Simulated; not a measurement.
Runs of the program on TaRu. Symmetry: Cmmm, No. 65, orthorhombic system. The conventional cell has a = 3.308 Å, b = 4.683 Å, c = 4.162 Å, α = 90.00°, β = 90.00°, γ = 90.00°. Around Ta (site symmetry mmm) lie 4 Ru at 2.66 Å and 4 Ta at 2.87 Å. Ru (site symmetry mmm) is surrounded by 4 Ta at 2.66 Å and 4 Ru at 2.87 Å. The cell comes from a database or a generator and needn't be the stable form of this composition.

```csv
potentials or basis,cutoff (eV),basis error allowed,pressure (GPa)
"all-electron LAPW, scalar-relativistic",296,0.001 eV/atom,-8.7
all-electron PAW datasets made for the crystal,280,-,-8.7
"all-electron LAPW, inner shells corrected to Dirac's equation",296,0.001 eV/atom,-8.6
"all-electron LAPW, non-relativistic",294,0.001 eV/atom,(a)
```

Alike in all rows: task band structure; level PBEsol; no spin polarisation; cell as given; k mesh 10 × 10 × 7; smearing fermi-dirac 0.05 eV.

Q: Fill in the values left out.

A: (a) -0.1.

Caveats: relativity is left out, which matters for the heavier elements (some runs).

The runs don't all hold the same shells in valence.

Time and hardware: 4 timed runs behind this (PBEsol band structure; inputs of 2 atoms) took 56 to 90 s of wall time each, on one thread of Arm Neoverse V1. The hosts were shared with other jobs. The program was a development build.
